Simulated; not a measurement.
ZrB, DFT, LDA, PAW with the program's default frozen-core files, scalar-relativistic, run on 1 thread of Arm Neoverse V1 on a shared host.

The cell comes from COD entry 9008776, which wasn't checked; take it as a given geometry.

Command: `dft run input.yaml --threads 1 --pin off --max-ram 2048MiB --backend cpu --events-out ev --progress --plain --runs-dir out`

```yaml
crystal:
  lattice:
    - [0.0, 2.325, 2.325]
    - [2.325, 0.0, 2.325]
    - [2.325, 2.325, 0.0]
  atoms:
    - { symbol: Zr, position: [0.0, 0.0, 0.0] }
    - { symbol: B, position: [0.5, 0.5, 0.5] }
kpoints:
  mp_grid: { grid: [14, 14, 14] }
  band_path:
    path:
      - [0.0, 0.0, 0.0]
      - [0.5, 0.0, 0.5]
      - [0.625, 0.25, 0.625]
      - [0.375, 0.375, 0.75]
      - [0.0, 0.0, 0.0]
      - [0.5, 0.5, 0.5]
      - [0.5, 0.25, 0.75]
      - [0.5, 0.0, 0.5]
    npoints: 5
scf:
  occupations: { method: fermi_dirac, width: 0.05 }
hamiltonian:
  xc: lda
  pseudopotentials: { kind: paw }
output:
  forces: true
  stress: true
  eigenvalues: true
  efg: { contact_densities: true }
```

Problem. How large is the problem that the program sets up?

Solution. 104 irreducible k-points, 531 plane waves at Γ, 12 bands.

Problem. Estimate the wall time and the peak memory.

Solution. 4.5 s of wall time for 7 SCF iterations, with a peak of 0.36 GiB. Times on shared machines scatter by tens of per cent.

Problem. And the same cell and mesh by LAPW (all electrons), asked for forces, stress, eigenvalues and the same band path, on the same hardware?

Solution. 25 s, peak memory 0.41 GiB.
